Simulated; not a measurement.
**CrB4: relaxation of cell and atoms with PBE**

Crystal: CrB4.

```
Cr B
1.0
    -1.43585    2.37410    2.74280
     1.43585   -2.37410    2.74280
     1.43585    2.37410   -2.74280
Cr B
1 4
Direct
  0.00000 0.00000 0.00000
  0.53740 0.34410 0.19330
  0.46260 0.65590 0.80670
  0.84920 0.65590 0.19330
  0.15080 0.34410 0.80670
```

| Item | Value |
| --- | --- |
| Program | unnamed code |
| Task | relaxation of cell and atoms |
| Functional | PBE |
| Potentials or basis | built-in PAW |
| Cutoff | 420 eV (not typed: the program's choice for these potentials) |
| k mesh | 8 × 8 × 8 |
| Occupations | fermi-dirac, width 0.05 eV |
| Spin | collinear spin, ferromagnetic start |
| Starting moments | [3.0, 0.0, 0.0, 0.0, 0.0] μB |

The relaxed volume is 7.42 Å³/atom. The relaxed cell is a = 3.896 Å, b = 3.896 Å, c = 3.896 Å, α = 137.07°, β = 104.96°, γ = 90.56°. The space group after relaxing (to 0.05 Å) is Immm (No. 71). The energy gained by relaxing is 3.4 meV/atom. The ionic steps are 6. The pressure after relaxing is 0.0 GPa, the band gap on the k mesh is none (metal or under the smearing width) and the net moment is 0.00 μB per cell. The absolute moment is 0.00 μB per cell.

Step by step:
| step | energy change (eV) | largest force (eV/Å) | volume (Å³) |
| --- | --- | --- | --- |
| 1 | 0.0000 | 0.4248 | 37.40 |
| 2 | -0.0112 | 0.2675 | 37.19 |
| 3 | -0.0172 | 0.0389 | 37.05 |
| 4 | -0.0174 | 0.0040 | 37.10 |
| 5 | -0.0174 | 0.0003 | 37.11 |
| 6 | -0.0169 | 0.0003 | 37.11 |

Final structure:
```
Cr B
1.0
    -1.42576    2.37305    2.74173
     1.42576   -2.37305    2.74173
     1.42576    2.37305   -2.74173
Cr B
1 4
Direct
  0.00000 0.00000 0.00000
  0.53786 0.34223 0.19562
  0.46214 0.65777 0.80438
  0.85339 0.65777 0.19562
  0.14661 0.34223 0.80438
```

Levels at points of the mesh, in eV from the Fermi level:
Spin up:
| k point | band 9 | band 10 | band 11 | band 12 | band 13 | band 14 | band 15 | band 16 | band 17 | band 18 |
| --- | --- | --- | --- | --- | --- | --- | --- | --- | --- | --- |
| (0.00, 0.00, 0.00) | -4.91 | -4.35 | -2.63 | -2.39 | -0.75 | 3.22 | 3.95 | 4.36 | 4.45 | 4.72 |
| (0.00, 0.00, -0.50) | -5.95 | -4.49 | -4.36 | -1.79 | -0.45 | 0.86 | 1.59 | 2.84 | 4.46 | 4.89 |
| (0.00, -0.50, 0.00) | -5.19 | -4.52 | -4.11 | -3.63 | -1.90 | 1.52 | 2.94 | 2.94 | 3.34 | 6.69 |
| (0.00, -0.50, -0.50) | -3.47 | -3.02 | -2.78 | -2.02 | -0.17 | 0.12 | 2.65 | 3.64 | 3.85 | 6.71 |
| (-0.50, -0.50, -0.50) | -2.26 | -2.25 | -1.78 | -0.70 | 0.04 | 0.05 | 0.72 | 2.76 | 3.11 | 8.31 |
Spin down:
| k point | band 9 | band 10 | band 11 | band 12 | band 13 | band 14 | band 15 | band 16 | band 17 | band 18 |
| --- | --- | --- | --- | --- | --- | --- | --- | --- | --- | --- |
| (0.00, 0.00, 0.00) | -4.91 | -4.35 | -2.63 | -2.39 | -0.75 | 3.22 | 3.95 | 4.36 | 4.45 | 4.72 |
| (0.00, 0.00, -0.50) | -5.95 | -4.49 | -4.36 | -1.79 | -0.45 | 0.86 | 1.59 | 2.84 | 4.46 | 4.89 |
| (0.00, -0.50, 0.00) | -5.19 | -4.52 | -4.11 | -3.63 | -1.90 | 1.52 | 2.94 | 2.94 | 3.34 | 6.69 |
| (0.00, -0.50, -0.50) | -3.47 | -3.02 | -2.78 | -2.02 | -0.17 | 0.12 | 2.65 | 3.64 | 3.85 | 6.71 |
| (-0.50, -0.50, -0.50) | -2.26 | -2.25 | -1.78 | -0.70 | 0.04 | 0.05 | 0.72 | 2.76 | 3.11 | 8.31 |

Run time: 29 s on 2 threads of Arm Neoverse V2 (shared host), peak memory 0.4 GiB.

Caveat: the starting moments collapsed, and a magnetic state may lie lower; the plane-wave basis is chosen anew once the cell has moved, so the energies of steps on either side of that aren't comparable; the starting moments weren't kept.
